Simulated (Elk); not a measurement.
## Deep levels in HoPd3

```yaml
crystal:
  lattice:
    - [4.07910, 0.00000, 0.00000]
    - [0.00000, 4.07910, 0.00000]
    - [0.00000, 0.00000, 4.07910]
  atoms:
    - { symbol: Ho, position: [0.00000, 0.00000, 0.00000] }
    - { symbol: Pd, position: [0.50000, 0.00000, 0.50000] }
    - { symbol: Pd, position: [0.00000, 0.50000, 0.50000] }
    - { symbol: Pd, position: [0.50000, 0.50000, 0.00000] }
```

Atoms are numbered in the order listed.

The cell is the one relaxed in the Materials Project (mp-1979), not relaxed further here; entries there can be hypothetical.

Semilocal functionals without a Hubbard term describe localised f shells poorly; where the shell is localised, the real material differs.

Runs of this kind can end on a higher state of the open shell or of the magnetic order, so this needn't be the ground state of the method.

All numbers below come from Elk 11.2.3 with local patches, DFT, PBE, all-electron APW+lo, Dirac cores, scalar-relativistic bands.

Numerical set-up: a Γ-centred 8×8×8 k mesh, Fermi–Dirac smearing of 0.0272 eV, R·Kmax = 8 on the mean sphere radius, lmax = 10, spin-polarised from start moments Ho1 up, ending with a cell moment of 3.93 μB; no run of a second program bears this one out, and levels, gaps and moments can depend on Elk's basis and start.

Levels are Kohn–Sham eigenvalues in eV below the Fermi level. Cores are solved by the Dirac equation on point nuclei, without Breit or QED terms; the bands are scalar-relativistic. These are initial-state values: measured binding energies are usually larger (except deep s levels of the heaviest atoms), while splittings and shifts carry over better.

Pd2 (sphere radius 2.42 bohr, 44.67 e inside): 1s 24151.9, 2s 3524.5, 2p1/2 3269.0, 2p3/2 3109.6, 3s 634.43, 3p1/2 533.62, 3p3/2 505.83, 3d3/2 327.41, 3d5/2 321.87

(1) List the core levels of Ho1.

(2) What are the spin–orbit splittings of the core shells of Ho1?

Answers

(1) 1s 55436.3, 2s 9266.9, 2p1/2 8819.1, 2p3/2 7962.2, 3s 2069.7, 3p1/2 1874.03, 3p3/2 1695.04, 3d3/2 1359.83, 3d5/2 1320.74, 4s 408.41, 4p1/2 330.69, 4p3/2 290.44, 4d3/2 162.52, 4d5/2 155.20.

(2) 2p 856.9 eV, 3p 179.0 eV, 3d 39.1 eV, 4p 40.2 eV, 4d 7.3 eV.

Run time: the Elk run behind this (4 atoms in its input) took 11 min of wall time on one thread (processor not recorded).
